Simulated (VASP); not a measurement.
# ZrS₂: self-consistent run

ZrS₂, P3m1 (no. 156), 3 atoms in the cell. PBE with D3(BJ); PAW potentials Zr_sv, S (PBE set).

The cell is changed on purpose: last atom moved by 0.08 Å along z, cell strained by +1.0% along z.

What the run is for: forces.

## Input

INCAR:
```
GGA      = PE             # functional
IVDW     = 12             # dispersion correction
ISMEAR   = 0              # smearing method
SIGMA    = 0.03           # smearing width, eV
LWAVE    = F              # write WAVECAR
LCHARG   = F              # write CHGCAR
ISIF     = 2              # what is computed and relaxed
PREC     = Accurate       # precision mode
LASPH    = T              # aspherical terms in the spheres
LREAL    = F              # projectors in reciprocal space
ALGO     = Normal         # electronic algorithm
EDIFF    = 1E-8           # SCF threshold, eV
NELM     = 120            # most SCF steps
GGA_COMPAT= F            
ENCUT    = 690            # plane-wave cutoff, eV
EFERMI   = MIDGAP       
NBANDS   = 34             # bands
ADDGRID  = F             
```

KPOINTS:
```
Automatic mesh
0
Gamma
  14 14 7
  0 0 0
```

POSCAR:
```
ZrS2
1.0
    3.6913825498      0.0000000000      0.0000000000
   -1.8456912749      3.1968310632      0.0000000000
    0.0000000000      0.0000000000      6.1014877801
Zr S
1 2
Direct
    0.0000000000      0.0000000000      0.0000000000
    0.3333333300      0.6666666700      0.2379099700
    0.6666666700      0.3333333300      0.7753327000
```

Commands:
```
cat potpaw_PBE.64/Zr_sv/POTCAR potpaw_PBE.64/S/POTCAR > POTCAR
mpirun -np 1 vasp_std > vasp.out
```

## Result

- Pressure (GPa): -0.49
- Gap on the mesh (eV): 1.147
- Fermi level (eV): 4.538

Levels at the zone centre (eV from the valence top there):

| 1 | 2 | 3 |
|---|---|---|
| 0.000 | 0.000 | 1.681 |

The largest force is 0.645 eV/A.

VASP 6.6.1 took 203 s on 1 core (Intel Xeon 6975P-C (Granite Rapids)), a shared host.
